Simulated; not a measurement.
Theory: DFT PBE, scalar-relativistic, plane waves, PAW.

Settings: cutoff 420 eV, Γ-centred mesh 6×6×4 on the computed 4-atom cell, Gaussian smearing of 0.02 eV; no spin polarisation.

```
CELL_PARAMETERS angstrom
4.13262 -2.58876 0.00000
4.13262 2.58876 0.00000
0.00000 0.00000 7.57046
ATOMIC_POSITIONS crystal
Br 0.00858 0.99142 0.37237
Br 0.99142 0.00858 0.87237
Cl 0.27464 0.72536 0.62763
Cl 0.72536 0.27464 0.12763
```

**Question.** Is this geometry at equilibrium? Which atom feels the largest force?

**Answer.** It isn't. Atom 3 (Cl) feels (0.00, -0.44, -0.07) eV/Å, 0.449 eV/Å in size, and symmetry-related atoms feel the same size.

**Question.** Give all forces and the stress.

**Answer.**
| atom | Fx | Fy | Fz |
| --- | --- | --- | --- |
| Br1 | 0.000 | 0.056 | 0.070 |
| Br2 | 0.000 | -0.056 | 0.070 |
| Cl3 | 0.000 | -0.444 | -0.070 |
| Cl4 | 0.000 | 0.444 | -0.070 |
Stress (GPa, compression positive):
```
-0.03  0.00  0.00
 0.00  1.34  0.00
 0.00  0.00  2.61
```

The cell holds chains, and where no dispersion correction was added their binding is poorly described.

Time and hardware: the PBE single point behind this (4 atoms in its input) needed 4.5 s of wall time on one thread (processor not recorded). The program was a development build.
